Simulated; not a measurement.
Crystal: Ga2AsP.

```
CELL_PARAMETERS angstrom
1.96511 1.13456 6.41726
-1.96511 1.13456 6.41726
0.00000 -2.26911 6.41726
ATOMIC_POSITIONS crystal
As 0.87507 0.87507 0.87507
Ga 0.49751 0.49751 0.49751
Ga 0.00244 0.00244 0.00244
P 0.37498 0.37498 0.37498
```

The cell comes from a database or a generator and needn't be the stable form of this composition.

```yaml
Program: an electronic-structure code
Task: single point
Functional: PBE
Potentials_or_basis: built-in PAW
Cutoff: "420 eV (not typed: the program's choice for these potentials)"
k_mesh: 8 × 8 × 8
Occupations: fermi-dirac, width 0.05 eV
Spin: no spin polarisation
```

On this cell: pressure 2.7 GPa; largest force 0.037 eV/Å; band gap on the k mesh 1.00 eV, direct.

The same run follows on a disturbed copy (atoms moved at random, drawn with an rms of 0.05 Å):

```xyz
4
Lattice="1.9651 1.1346 6.4173 -1.9651 1.1346 6.4173 0.0000 -2.2691 6.4173" Properties=species:S:1:pos:R:3 pbc="T T T"
As   -0.0222    0.0171   16.8435
Ga    0.0243   -0.0168    9.5634
Ga   -0.0413   -0.0171    0.0880
P    -0.0097   -0.0250    7.2245
```

What changes?

The energy moves by +7.9 meV/atom; pressure 2.8 GPa; largest force 0.650 eV/Å; band gap on the k mesh 0.78 eV, direct.

Forces on the atoms (eV/Å):
```
As   0.473 -0.364  0.259
Ga  -0.478  0.330  0.208
Ga   0.278 -0.046 -0.420
P   -0.273  0.079 -0.047
```

Stress tensor (GPa, compression positive):
```
 3.27 -0.30  0.30
-0.30  2.50 -0.30
 0.30 -0.30  2.52
```

A k mesh can miss the band edges.

Timing: of two timed runs behind this (PBE single point; inputs of 4 atoms), the shorter took 8 s of wall time and the longer 23 s, on 2 threads of Arm Neoverse V2. Launch command: `dft run input.yaml --threads 2 --pin off --max-ram 5120MiB --backend cpu --events-out ev --progress --plain --runs-dir out`. The hosts were shared, so the times are rough. The program was a development build.
